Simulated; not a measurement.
Crystal: BaH2.

```
Ba H
1.0
     4.46203    0.00000    0.00000
    -2.23101    3.86423    0.00000
     0.00000    0.00000    6.05529
Ba H
2 4
Direct
  0.33333 0.66667 0.25000
  0.66667 0.33333 0.75000
  0.00000 0.00000 0.00000
  0.00000 0.00000 0.50000
  0.66667 0.33333 0.25000
  0.33333 0.66667 0.75000
```

The cell comes from a database or a generator and needn't be the stable form of this composition.

Base run:

| Property | Result |
| --- | --- |
| Program | unnamed code |
| Functional | LDA |
| Potentials or basis | built-in PAW |
| Cutoff | 420 eV (not typed: the program's choice for these potentials) |
| k mesh | 7 × 7 × 5 |
| Occupations | fermi-dirac, width 0.05 eV |
| Spin | no spin polarisation |

Its results: band gap on the k mesh 1.68 eV, indirect (least direct gap 2.56 eV); pressure -3.5 GPa.

After a change of settings the same cell gave: band gap on the k mesh 1.78 eV, indirect (least direct gap 2.65 eV); pressure -2.3 GPa. Which change was it?
A. functional from LDA to PBEsol
B. functional from LDA to RPBE
C. k mesh from 7 × 7 × 5 to 5 × 5 × 4; spin from no spin polarisation to spin-orbit coupling, no magnetisation; potential files from those of the base run to others of the same set

A.

PBEsol binds less tightly than LDA, so the same cell stands under more pressure.

Caveats: the k mesh misses the band edges, so the gap on the mesh is wider than the one along the path; spin-orbit coupling is left out, which moves the levels of the heavy elements; the PAW data sets come from PBE, with cores solved anew for the run's functional, which leaves a small shift of forces and pressure.

Runs at the PBE level aren't shown here.

Wall time of the runs with 6 atoms in the input: LDA band structure, 1.7 s; PBEsol band structure, 1.8 s; RPBE band structure, 1.8 s; LDA band structure with spin-orbit coupling, 20 s. They ran on 2 threads of AMD EPYC 9R45 (Zen 5). Launch command: `dft run input.yaml --threads 2 --pin off --max-ram 5632MiB --backend cpu --events-out ev --progress --plain --runs-dir out`. Each time covers all that its run computed. The hosts were shared, so the times are rough. The program was a development build.
